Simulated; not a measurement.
A plane-wave DFT run (scalar-relativistic PAW potentials unless the input names others): input and command.

```yaml
crystal:
  lattice:
    - [0.0, 2.7948365979, 2.7948365979]
    - [2.7948365979, 0.0, 2.7948365979]
    - [2.7948365979, 2.7948365979, 0.0]
  atoms:
    - { symbol: Mn, position: [0.0, 0.0, 0.0], spin: 4.76 }
    - { symbol: S, position: [0.25, 0.25, 0.25], spin: 0.12 }
basis:
  ecutwfc: 500
kpoints:
  mp_grid: { grid: [12, 12, 12] }
hamiltonian:
  xc: r2scan
scf:
  occupations: { method: gaussian, width: 0.02 }
  mixing: { algorithm: anderson, beta: 1.5, ndim: 1, preconditioner: none }
  max_iter: 60
output:
  forces: true
  eigenvalues: true
  stress: true
magnetization:
  spin_polarized: true
```

```bash
dft run input.yaml --threads 1 --pin off --max-ram 2560MiB --backend cpu --events-out ev --progress --plain --runs-dir out
```

Problem. Will this input run?

Solution. The program refuses it, because of mixing far too strong (scf.mixing: not typed → {"algorithm": "anderson", "beta": 1.5, "ndim": 1, "preconditioner": "none"}). Without that key it is accepted.

Abridged log:
```
Error: invalid value for `scf.mixing.beta`: must be finite and in (0, 1]; got 1.5
```